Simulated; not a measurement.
Input and command of a plane-wave DFT calculation:

```yaml
crystal:
  lattice:
    - [0.0, 5.2751533691, 5.2751533691]
    - [5.2751533691, 0.0, 5.2751533691]
    - [5.2751533691, 5.2751533691, 0.0]
  atoms:
    - { symbol: Sn, position: [0.625, 0.125, 0.125] }
    - { symbol: Sn, position: [0.125, 0.625, 0.125] }
    - { symbol: Sn, position: [0.125, 0.125, 0.625] }
    - { symbol: Sn, position: [0.125, 0.125, 0.125] }
    - { symbol: S, position: [0.3649367135, 0.8783544288, 0.8783544288] }
    - { symbol: S, position: [0.8783544288, 0.3649367135, 0.8783544288] }
    - { symbol: S, position: [0.8783544288, 0.8783544288, 0.3649367135] }
    - { symbol: S, position: [0.8783544288, 0.8783544288, 0.8783544288] }
    - { symbol: S, position: [0.8850632865, 0.3716455712, 0.3716455712] }
    - { symbol: S, position: [0.3716455712, 0.8850632865, 0.3716455712] }
    - { symbol: S, position: [0.3716455712, 0.3716455712, 0.8850632865] }
    - { symbol: S, position: [0.3716455712, 0.3716455712, 0.3716455712] }
basis:
  ecutwfc: 420
kpoints:
  mp_grid: { grid: [6, 6, 6] }
hamiltonian:
  xc: pbe
scf:
  occupations: { method: fixed }
output:
  forces: true
  stress: true
  eigenvalues: true
relax:
  adjacent_minimum: "off"
  f_tol: 0.001
  max_steps: 60
  cell: { stress_tol: 0.01 }
```

```bash
dft run input.yaml --threads 4 --pin off --max-ram 12288MiB --backend cpu --events-out ev --progress --plain --runs-dir out
```

Processor: Intel(R) Xeon(R) Processor @ 2.70GHz, 4 threads, on a host shared with other jobs.

Problem. How long does it run, and how much memory does it take?

Solution. About 46 s on 4 threads of Intel(R) Xeon(R) Processor @ 2.70GHz, on a shared host, peak memory 0.94 GiB. It solves 64 bands at 16 k points (the mesh reduced by the symmetry that the task leaves, which can be less than the crystal's) with about 5769 plane waves (on the last cell), in 25 SCF iterations over 4 ionic steps.
